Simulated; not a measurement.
Runs of the program on Ba. The cell holds a slab with vacuum, 2 atoms: a = 3.910 Å, b = 4.141 Å, c = 20.700 Å, α = 90.00°, β = 90.00°, γ = 118.17°.

```tsv
task	level	potentials or basis	spin	cell	k mesh	cutoff (eV)	smearing	search for lower states	basis error allowed	mesh quality	gap on the mesh (eV)	largest force (eV/Å)	work function (eV)
work function	revPBE	all-electron LAPW, scalar-relativistic	off	as given	8 × 8 × 1	96	fermi-dirac 0.05 eV	-	0.001 eV/atom	not flagged	none	0.18	2.42
single point	PBE	all-electron LAPW, scalar-relativistic	off	the (0 0 1) slab of Ba, cut from the database cell, not relaxed	4 × 4 × 1	88	fermi-dirac 0.02 eV	-	0.002 eV/atom	coarse	none	0.26	-
single point	PBE	all-electron LAPW, scalar-relativistic	off	the (0 0 1) slab of Ba, cut from the database cell, not relaxed	8 × 8 × 1	96	fermi-dirac 0.05 eV	-	0.001 eV/atom	not flagged	none	0.19	-
projected density of states	r2SCAN+D4	all-electron PAW datasets made for the crystal	collinear, antiferromagnetic start	the (0 0 1) slab of Ba, cut from the database cell, not relaxed	8 × 8 × 1	220	fermi-dirac 0.1 eV	off	-	not flagged	-	0.21	-
work function	PBEsol	all-electron LAPW, scalar-relativistic	off	as given	8 × 8 × 1	96	fermi-dirac 0.05 eV	-	0.001 eV/atom	not flagged	none	(a)	2.55
work function	r2SCAN	all-electron LAPW, scalar-relativistic	off	as given	8 × 8 × 1	96	fermi-dirac 0.05 eV	-	0.001 eV/atom	not flagged	none	0.19	2.58
work function	LDA	all-electron LAPW, scalar-relativistic	off	as given	8 × 8 × 1	96	fermi-dirac 0.05 eV	-	0.001 eV/atom	not flagged	none	0.21	2.65
work function	RPBE	all-electron LAPW, scalar-relativistic	off	as given	8 × 8 × 1	97	fermi-dirac 0.05 eV	-	0.001 eV/atom	not flagged	none	0.18	2.42
work function	PBE	all-electron LAPW, scalar-relativistic	off	as given	8 × 8 × 1	96	fermi-dirac 0.05 eV	-	0.001 eV/atom	not flagged	none	0.19	(b)
```

Task: Estimate the missing entries.

Result: (a) 0.20; (b) 2.51.

Caveats: some runs use coarse meshes; the k mesh is thin for a metal, which can move the energy by tens of meV per atom (some runs); the program warned that the printed levels may be off, so bands, gaps and densities of states are rough (some runs).

A k mesh can miss the band edges, and the runs leave out spin-orbit coupling on Ba.

A gap of «none» marks a metal or a gap under the smearing width.

Not every run made on this cell is shown here.

Time and hardware: 9 timed runs behind this took 1.1 to 87 s of wall time each (median 11 s), on 4 threads of various Arm Neoverse and Intel Xeon processors. Launch command: `dft run input.yaml --threads 4 --pin off --max-ram 12288MiB --backend cpu --events-out ev --progress --plain --runs-dir out`. The hosts were shared, so the times are rough. The program was a development build.
